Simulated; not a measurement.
Runs of the program on EuF2. It takes space group Fm-3m (No. 225, cubic). Conventional cell: a = 5.796 Å, b = 5.796 Å, c = 5.796 Å, α = 90.00°, β = 90.00°, γ = 90.00°. Eu (site symmetry m-3m) is surrounded by 8 F at 2.51 Å. F (site symmetry -43m) is surrounded by 4 Eu at 2.51 Å.

| task | level | U | fixed moment (μB) | k mesh | points for each segment of the path | hubbard projectors | double counting | gap on the mesh (eV) | pressure (GPa) | moment (μB) |
| --- | --- | --- | --- | --- | --- | --- | --- | --- | --- | --- |
| band structure | PBEsol+U | Eu f U = 6 eV | - | 8 × 8 × 8 | 14 | ortho-atomic (the default) | fll (the default) | 2.30 | 0.0 | 7.00 |
| band structure | PBEsol+U | Eu f U = 1 eV | - | 8 × 8 × 8 | 14 | ortho-atomic (the default) | fll (the default) | none | -1.0 | 7.00 |
| band structure | PBEsol+U | Eu f U = 4 eV | - | 8 × 8 × 8 | 14 | ortho-atomic (the default) | fll (the default) | 1.36 | (b) | 7.00 |
| single point | PBEsol | - | 8.8 | 7 × 7 × 7 | - | - | - | - | 9.4 | 8.80 |
| band structure | PBEsol | - | - | 8 × 8 × 8 | 14 | - | - | none | (c) | 7.00 |
| band structure | PBEsol+U | Eu f U = 8 eV | - | 8 × 8 × 8 | 14 | ortho-atomic (the default) | fll (the default) | 3.22 | 0.2 | 7.00 |
| single point | PBEsol | - | 5.2 | 7 × 7 × 7 | - | - | - | - | -4.7 | 5.20 |
| single point | PBEsol | - | 14.0 | 7 × 7 × 7 | - | - | - | - | 39.4 | 14.00 |
| band structure | PBEsol+U | Eu f U = 5 eV | - | 8 × 8 × 8 | 14 | ortho-atomic (the default) | fll (the default) | (a) | -0.1 | 7.00 |
| single point | PBEsol | - | 10.5 | 7 × 7 × 7 | - | - | - | - | (d) | 10.50 |
| band structure | PBEsol+U | Eu f U = 2 eV | - | 8 × 8 × 8 | 14 | ortho-atomic (the default) | fll (the default) | 0.42 | -0.7 | 7.00 |
| single point | PBEsol | - | 1.8 | 7 × 7 × 7 | - | - | - | - | -4.7 | 1.80 |

Alike in all rows: potentials or basis built-in PAW; spin collinear, ferromagnetic start; cell as given; cutoff (eV) 420; smearing fermi-dirac 0.05 eV.

Question: Fill in the values left out.

Answer: (a) 1.83; (b) -0.3; (c) -1.3; (d) 21.1.

Caveats: spin-orbit coupling is left out, which moves the levels of the heavy elements; a cell with one magnetic atom can't hold antiferromagnetic order, which such compounds often take; the PAW data sets come from PBE, with cores solved anew for the run's functional, which leaves a small shift of forces and pressure; the magnetic or orbital state may not be the lowest (some runs); without U or exact exchange the f levels are misplaced, which can close gaps and shift moments and volumes (some runs); the total moment is fixed, so each spin has its own Fermi level (some runs); the thresholds are loose for stress (some runs).

A k mesh can miss the band edges, and the runs leave out spin-orbit coupling on Eu.

A gap of «none» marks a metal or a gap under the smearing width.

Wall time of the runs with 3 atoms in the input: PBEsol single point (5 runs), 1.6 to 8.3 s each; PBEsol band structure, 5.9 s; PBEsol+U band structure (6 runs), 5.5 to 11 s each. They ran on 2 threads of Intel Xeon Platinum 8488C (Sapphire Rapids). Launch command: `dft run input.yaml --threads 2 --pin off --max-ram 5632MiB --backend cpu --events-out ev --progress --plain --runs-dir out`. Each time covers all that its run computed. The hosts were shared, and the program was a development build.
